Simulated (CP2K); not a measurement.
AlP:

```
P Al
1.0
     3.85444    0.00000    0.00000
     1.92722    3.33804    0.00000
     1.92722    1.11268    3.14714
P Al
1 1
Direct
  0.75000 0.75000 0.75000
  0.00000 0.00000 0.00000
```

Base run:

| Item | Value |
| --- | --- |
| Program | CP2K 2026.2 |
| Functional | PBE |
| Potentials or basis | POTENTIAL_UZH P GTH-PBE-q5, Al GTH-PBE-q3; TZV2P-MOLOPT-PBE-GTH basis |
| Density cutoff | 6123 eV |
| k mesh | 8 × 8 × 8 |
| Occupations | fermi-dirac, width 0.05 eV |
| Spin | no spin polarisation |

Its results: band gap on the k mesh 1.60 eV, indirect (least direct gap 3.33 eV); pressure 2.5 GPa.

Q: The run is repeated on the same cell with these changes: potentials or basis from POTENTIAL_UZH P GTH-PBE-q5, Al GTH-PBE-q3; TZV2P-MOLOPT-PBE-GTH basis to POTENTIAL_UZH P GTH-PBE-q5, Al GTH-PBE-q3; DZVP-MOLOPT-PBE-GTH basis; basis sets from P TZV2P-MOLOPT-PBE-GTH-q5, Al TZV2P-MOLOPT-PBE-GTH-q3 to P DZVP-MOLOPT-PBE-GTH-q5, Al DZVP-MOLOPT-PBE-GTH-q3. What comes out?

A: Band gap on the k mesh 1.66 eV, indirect (least direct gap 3.53 eV); pressure 2.8 GPa.

Caveats: the basis of atomic orbitals isn't converged, which shifts pressures, moduli and gaps.

Time and hardware: of two timed runs behind this (PBE band structure; inputs of 2 atoms), the shorter took 21 s of wall time and the longer 60 s, on one thread of Arm Neoverse V1. Launch command: `OMP_NUM_THREADS=1 cp2k.psmp -i alp_bands.inp -o alp_bands.out`. The hosts were shared, so the times are rough.
